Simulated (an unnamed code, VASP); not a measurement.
Given: the input of a run of VASP 6.6.1 on SbAs. The cell is a database's computed one, not the measured one.

The input INCAR:

```
SYSTEM = SbAs
  PREC = Accurate
  ENCUT = 600
  EDIFF = 1E-6
  ISMEAR = -1
  SIGMA = 0.05
  LREAL = .FALSE.
  LASPH = .TRUE.
  NELM = 100
  ALGO = Normal
  ISIF = 3
  LWAVE = .FALSE.
  LCHARG = .FALSE.
  IBRION = 2
  NSW = 40
  EDIFFG = -0.01
```

The input KPOINTS:

```
regular mesh
0
G
  8 8 8
  0 0 0
```

Contents of POSCAR:

```
SbAs
1.0
    2.0327141219      1.1735880455      3.7165943000
   -2.0327141219      1.1735880455      3.7165943000
    0.0000000000     -2.3471760909      3.7165943000
Sb As
1 1
Direct
    0.7709015900      0.7709015900      0.7709015900
    0.2291004100      0.2291004100      0.2291004100
```

Potentials or basis: VASP PAW LDA potentials, release 64 (Sb, As).

Launch:

```sh
$ cat potpaw_LDA.64/Sb/POTCAR potpaw_LDA.64/As/POTCAR > POTCAR
$ mpirun -np 1 vasp_std > vasp.out
```

Problem. What does the same run look like in the unnamed code? Potentials or basis there: all-electron LAPW, scalar-relativistic.

Solution. As run (cutoffs and basis follow the program's own potentials, and thresholds, step limits or extra output files can differ):

File input.yaml:

```yaml
crystal:
  lattice:
    - [2.0327141219, 1.1735880455, 3.7165943]
    - [-2.0327141219, 1.1735880455, 3.7165943]
    - [0.0, -2.3471760909, 3.7165943]
  atoms:
    - { symbol: Sb, position: [0.77090159, 0.77090159, 0.77090159] }
    - { symbol: As, position: [0.22910041, 0.22910041, 0.22910041] }
kpoints:
  mp_grid: { grid: [8, 8, 8] }
scf:
  occupations: { method: fermi_dirac, width: 0.05 }
hamiltonian:
  xc: lda
  pseudopotentials: { kind: all_electron, lapw: { basis_error: 0.001 } }
output:
  forces: true
  stress: true
relax:
  f_tol: 0.01
  max_steps: 60
  cell: {}
```

Potentials or basis: all-electron LAPW, scalar-relativistic.

Command:

```console
$ dft run input.yaml --threads 1 --pin off --max-ram 3072MiB --backend cpu --events-out ev --progress --plain --runs-dir out
```

Both were run:

|  | VASP | unnamed code |
| --- | --- | --- |
| Relaxed volume | 24.58 Å³/atom | 24.52 Å³/atom |
| Relaxed cell | a = 4.186 Å, b = 4.186 Å, c = 4.186 Å, α = 57.72°, β = 57.72°, γ = 57.72° | a = 4.187 Å, b = 4.187 Å, c = 4.187 Å, α = 57.60°, β = 57.60°, γ = 57.60° |
| Space group after relaxing | R3m (No. 160) | R3m (No. 160) |
| Pressure after relaxing | -0.1 GPa | 0.0 GPa |

Where the unnamed code's input types no cutoff or centring, it takes its own default and a Γ-centred mesh.

The two programs' LDA may be different fits to the electron gas.

Pressure is positive in compression.

How long it took:

|  | VASP | unnamed code |
| --- | --- | --- |
| wall time | not given | 198 s |
| run on | 1 core | 1 thread |
| processor | Intel Xeon Platinum 8375C (Ice Lake) | Intel Xeon at 2.7 GHz |
| launch command | `mpirun -np 1 vasp_std > vasp.out` | `dft run input.yaml --threads 1 --pin off --max-ram 3072MiB --backend cpu --events-out ev --progress --plain --runs-dir out` |

Each run was timed once on a host shared with other jobs, which can slow it. The unnamed code's time covers its whole relaxation, of 9 steps. The unnamed code was a development build.
